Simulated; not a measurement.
Input and command of a calculation (plane waves; scalar-relativistic PAW potentials unless the input names others):

```yaml
crystal:
  lattice:
    - [-2.9263729303, 2.9263729303, 5.0518832809]
    - [2.9263729303, -2.9263729303, 5.0518832809]
    - [2.9263729303, 2.9263729303, -5.0518832809]
  atoms:
    - { symbol: Zn, position: [0.0, 0.0, 0.0] }
    - { symbol: Zn, position: [0.75, 0.25, 0.5] }
    - { symbol: Cl, position: [0.375, 0.3379660761, 0.4629660761] }
    - { symbol: Cl, position: [0.6620339239, 0.125, 0.0370339239] }
    - { symbol: Cl, position: [0.875, 0.9120339239, 0.5370339239] }
    - { symbol: Cl, position: [0.0879660761, 0.625, -0.0370339239] }
basis:
  ecutwfc: 420
kpoints:
  mp_grid: { grid: [6, 6, 6] }
hamiltonian:
  xc: pbe
scf:
  occupations: { method: gaussian, width: 0.02 }
output:
  forces: true
  eigenvalues: true
  stress: true
accuracy: medium
```

```bash
dft run input.yaml --threads 1 --pin off --max-ram 2560MiB --backend cpu --events-out ev --progress --plain --runs-dir out
```

Abridged log:
```
Basis set: ecut = 420 eV, 3385 PW (Γ), exchange–correlation on 90×90×90 points (8 copies of the dense FFT grid, shifted against one another)
Bands: 32, of which v1, the nominal top of the filled ones, is band 26 counted from 1 (25 counted from 0)
Symmetry: 8 space group operations
k-points: 30 of 216 (time reversal used)
SCF iter   1: F=—  HF=-10963.005873 eV  |F-HF|=—  |Δ(HF+E_count)|=         —  Δρ=5.05e-4  dr2=2.92e-4  ethr=1.77e-3  ⟨swp⟩=7.9  Hψ=4749  notcnv=0
SCF iter   2: F=—  HF=-10963.005984 eV  |F-HF|=—  |Δ(HF+E_count)|=   1.10e-4  Δρ=2.95e-4  dr2=8.80e-5  ethr=5.62e-7  ⟨swp⟩=2.9  Hψ=2208  notcnv=0  defer=34
SCF iter   3: F=—  HF=-10963.006095 eV  |F-HF|=—  |Δ(HF+E_count)|=   1.11e-4  Δρ=1.30e-4  dr2=1.87e-5  ethr=1.69e-7  ⟨swp⟩=3.0  Hψ=1909  notcnv=0  defer=8
automatic band count: iteration 3 solves 31 bands in place of 32: the levels show a gap, and the empty bands left out lie too high to hold charge; the band table lists the bands solved (type scf.n_extra_bands for more)
SCF iter   4: F=—  HF=-10963.006133 eV  |F-HF|=—  |Δ(HF+E_count)|=   3.85e-5  Δρ=5.32e-5  dr2=4.79e-6  ethr=3.59e-8  ⟨swp⟩=2.0  Hψ=1691  notcnv=0  defer=8
SCF iter   5: F=—  HF=-10963.006132 eV  |F-HF|=—  |Δ(HF+E_count)|=   1.09e-6  Δρ=2.40e-5  dr2=1.07e-6  ethr=9.20e-9  ⟨swp⟩=2.0  Hψ=1540  notcnv=0  defer=8
SCF iter   6: F=—  HF=-10963.006133 eV  |F-HF|=—  |Δ(HF+E_count)|=   5.66e-7  Δρ=6.75e-6  dr2=1.22e-7  ethr=2.06e-9  ⟨swp⟩=2.0  Hψ=1500  notcnv=0  defer=8
SCF iter   7: F=-10963.006133 eV  HF=-10963.006133 eV  |F-HF|=1.25e-9  |Δ(HF+E_count)|=   8.43e-8  Δρ=1.56e-6  dr2=5.27e-9  ethr=1.92e-10  ⟨swp⟩=6.8  Hψ=3804  notcnv=0
SCF 1 converged in 7 iterations: F = -10963.006133 eV  dr2 = 5.27e-9
SCF converged after 7 iterations
Free energy (F): -10963.006133 eV
Harris-Foulkes:  -10963.006133 eV  (|F-HF|=1.25e-9)
Internal energy: -10963.006133 eV  (E = F + TS)
E sigma→0 (E₀):  -10963.006133 eV
Fermi energy:    2.191878 eV
--- Forces (eV/Å), atoms counted from 1 ---
  atom   1  Zn     0.00000000     0.00000000     0.00000000
  atom   2  Zn     0.00000000     0.00000000     0.00000000
  atom   3  Cl    -0.00253029     0.00000000     0.00000000
  atom   4  Cl     0.00000000     0.00253029     0.00000000
  atom   5  Cl     0.00253029     0.00000000     0.00000000
  atom   6  Cl     0.00000000    -0.00253029     0.00000000
--- Stress (GPa, compression-positive) ---
        0.046259       0.000000       0.000000
        0.000000       0.046259       0.000000
        0.000000       0.000000      -0.000273
  P = ⅓ Tr σ = 0.0307 GPa (0.307 kbar)
```

Apart from outputs and empty bands, the input differs from a reference run on usual settings in accuracy: not typed → "medium". The reference, at the same geometry, gave pressure 0.03 GPa, largest force 0.003 eV/Å, gap on the mesh 4.10 eV. This run converged in 7 SCF iterations with an energy at zero smearing within 0.01 meV/atom of the reference's, pressure 0.03 GPa, largest force 0.003 eV/Å, gap on the mesh 4.10 eV.

Time and hardware: of two timed runs behind this (inputs of 6 atoms), the shorter needed 27 s of wall time and the longer 4 min, on one thread (processor not recorded). Among them: PBE single point, 4 min. The program was a development build.
